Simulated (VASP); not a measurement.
# NaBi: band structure with PBEsol

NaBi:

```
CELL_PARAMETERS angstrom
3.36495 0.00000 0.00000
0.00000 3.36495 0.00000
0.00000 0.00000 4.89789
ATOMIC_POSITIONS crystal
Na 0.50000 0.50000 0.50000
Bi 0.00000 0.00000 0.00000
```

The cell is a database's computed one.

```yaml
Program: VASP 6.6.1
Task: band structure
Functional: PBEsol
Potentials_or_basis: VASP PAW PBE potentials, release 64 (Na_pv, Bi_d)
Cutoff: 520 eV
k_mesh: 12 × 12 × 10
Occupations: gaussian, width 0.1 eV
Spin: no spin polarisation
Further_INCAR_settings: ALGO = Normal; EDIFF = 1e-06
```

```json
{
  "Band gap along the path": "none (metal or under the smearing width)"
}
```

Levels at the corners of the path, in eV from the Fermi level:
```
point  band 7  band 8  band 9  band 10  band 11  band 12  band 13  band 14  band 15
    Γ  -22.37  -22.37  -12.09    -2.15     0.32     3.10     3.10     6.41     6.91
    X  -22.36  -22.32  -10.41    -4.45    -0.38     2.96     4.46     4.56     4.79
    X  -22.36  -22.32  -10.41    -4.45    -0.38     2.96     4.46     4.56     4.79
    M  -22.32  -22.31   -8.80    -2.62    -2.62     1.58     2.42     5.63     6.32
    M  -22.32  -22.31   -8.80    -2.62    -2.62     1.58     2.42     5.63     6.32
    Γ  -22.37  -22.37  -12.09    -2.15     0.32     3.10     3.10     6.41     6.91
    Γ  -22.37  -22.37  -12.09    -2.15     0.32     3.10     3.10     6.41     6.91
    Z  -22.37  -22.37  -11.91    -4.31     3.26     3.26     6.21     6.27     8.06
    Z  -22.37  -22.37  -11.91    -4.31     3.26     3.26     6.21     6.27     8.06
    R  -22.36  -22.31  -10.30    -4.10    -2.09     1.32     5.03     8.33     9.38
    R  -22.36  -22.31  -10.30    -4.10    -2.09     1.32     5.03     8.33     9.38
    A  -22.32  -22.30   -8.69    -2.42    -2.42    -0.13     3.01     3.60     3.60
    A  -22.32  -22.30   -8.69    -2.42    -2.42    -0.13     3.01     3.60     3.60
    Z  -22.37  -22.37  -11.91    -4.31     3.26     3.26     6.21     6.27     8.06
    X  -22.36  -22.32  -10.41    -4.45    -0.38     2.96     4.46     4.56     4.79
    R  -22.36  -22.31  -10.30    -4.10    -2.09     1.32     5.03     8.33     9.38
    M  -22.32  -22.31   -8.80    -2.62    -2.62     1.58     2.42     5.63     6.32
    A  -22.32  -22.30   -8.69    -2.42    -2.42    -0.13     3.01     3.60     3.60
```

Run time: 62 s on 1 thread of Intel(R) Xeon(R) Platinum 8488C (Sapphire Rapids), with other jobs on the host, peak memory 0.27 GiB.

Caveat: the log is that of the step along the path at fixed density, whose energy, stress, charges and moments have no meaning; spin-orbit coupling is left out, which moves the levels of the heavy elements.
